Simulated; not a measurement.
**PbF4: the band gap up the ladder of functionals**

The task here is to estimate one member of a computed series from the others.

Program: an electronic-structure code. PAW datasets, plane waves. No spin polarisation and no zero-point or thermal motion.

## The structure to begin with

The cell was relaxed beforehand with r2SCAN+rVV10.

The symmetry is I4/mmm (No. 139, tetragonal); conventional cell a = 4.276 Å, c = 7.719 Å, 14.11 Å³ an atom. Pb has 6 F at 1.97–2.14 Å; F has 1 Pb at 1.97 Å; F has 2 Pb at 2.14 Å.

Coordinates:

```cif
data_structure
_symmetry_space_group_name_H-M 'P 1'
_symmetry_Int_Tables_number 1
_cell_length_a 4.9030
_cell_length_b 4.9030
_cell_length_c 4.9030
_cell_angle_alpha 128.293
_cell_angle_beta 128.293
_cell_angle_gamma 76.151
_cell_volume 70.57
loop_
_atom_site_label
_atom_site_type_symbol
_atom_site_fract_x
_atom_site_fract_y
_atom_site_fract_z
_atom_site_occupancy
Pb1 Pb 0.00000 0.00000 0.00000 1
F1 F 0.25547 0.25547 0.00000 1
F2 F 0.74453 0.74453 0.00000 1
F3 F 0.50000 0.00000 0.50000 1
F4 F 0.00000 0.50000 0.50000 1
```

The first run:

File input.yaml:

```yaml
crystal:
  lattice:
    - [-2.1380445176, 2.1380445176, 3.8596272511]
    - [2.1380445176, -2.1380445176, 3.8596272511]
    - [2.1380445176, 2.1380445176, -3.8596272511]
  atoms:
    - { symbol: Pb, position: [0.0, 0.0, 0.0] }
    - { symbol: F, position: [0.2554685465, 0.2554685465, 0.0] }
    - { symbol: F, position: [0.7445314535, 0.7445314535, 0.0] }
    - { symbol: F, position: [0.5, 0.0, 0.5] }
    - { symbol: F, position: [0.0, 0.5, 0.5] }
kpoints:
  mp_grid: { grid: [8, 8, 8] }
  band_path:
    path:
      - [[0.0, 0.0, 0.0], [1.382732720004e-17, -1.382732720004e-17, 0.5], [0.25, 0.25, 0.25], [-4.994985219357e-18, 0.5, 4.994985219357e-18], [0.0, 0.0, 0.0], [0.5, 0.5, -0.5], [0.326715437812, 0.673284562188, -0.326715437812]]
      - [[-0.326715437812, 0.326715437812, 0.326715437812], [0.0, 0.0, 0.0]]
      - [[1.382732720004e-17, -1.382732720004e-17, 0.5], [-0.1534308756239, 0.1534308756239, 0.5]]
      - [[0.5, 0.5, -0.1534308756239], [0.5, 0.5, -0.5]]
    npoints: 10
hamiltonian:
  xc: pbe
scf:
  occupations: { method: fermi_dirac, width: 0.02 }
  n_extra_bands: 5
output:
  forces: true
  stress: true
  eigenvalues: true
```

Launch:

```console
$ dft run input.yaml --threads 2 --pin off --max-ram 20275MiB --backend cpu --events-out ev --progress --plain --runs-dir out
```

Among the steps run: Band structure with PBE; Single point with r2SCAN; HSE06; PBE+SOC at the same geometry; PBE0; LDA; Single point with DDH-PBE0; Hartree-Fock at the same geometry.

One table of the session follows, with a row left open; its other results are not shown here.

```
       level  gap (eV)
         PBE      2.15
      r2SCAN      2.70
       HSE06         ?
     PBE+SOC      2.18
        PBE0      4.59
         LDA      1.98
    DDH-PBE0      5.33
Hartree-Fock     12.68
```

Q: Estimate the row for HSE06 from the others.

**Answer.** gap (eV): 3.84. In the column «gap (eV)» it lies between r2SCAN (2.70) and PBE0 (4.59).

Meshes: PBE 8×8×8, r2SCAN 8×8×8, HSE06 6×6×6, PBE+SOC 8×8×8, PBE0 6×6×6, LDA 8×8×8, DDH-PBE0 6×6×6, Hartree-Fock 6×6×6

LDA gives the least gap, 1.98 eV, and Hartree-Fock the largest, 12.68 eV. PBE reaches 56 % of the HSE06 value, and r2SCAN 70 %. PBE0 lies 0.75 eV above HSE06, which differs from it by screening the long-range exchange.

Caveats from the session: Warnings in the runs' records: stress scf threshold loose, stress exchange threshold loose.

Timing: 8 timed runs behind this (inputs of 5 atoms) took 3.2 to 76 s of wall time each (median 29 s), on 2 threads of AMD EPYC 7R13 (Zen 3), plus one NVIDIA H100 GPU for 5 of the runs. Of these: LDA single point, 3.2 s on 2 threads; PBE band structure, 4 s on 2 threads; r2SCAN single point, 5.8 s on 2 threads; PBE0 single point, 44 s on one NVIDIA H100 GPU, with 2 threads; HSE06 single point, 76 s on one NVIDIA H100 GPU, with 2 threads. The times give a sense of scale, and aren't a controlled comparison. The hosts were shared, so the times are rough. The program was a development build.
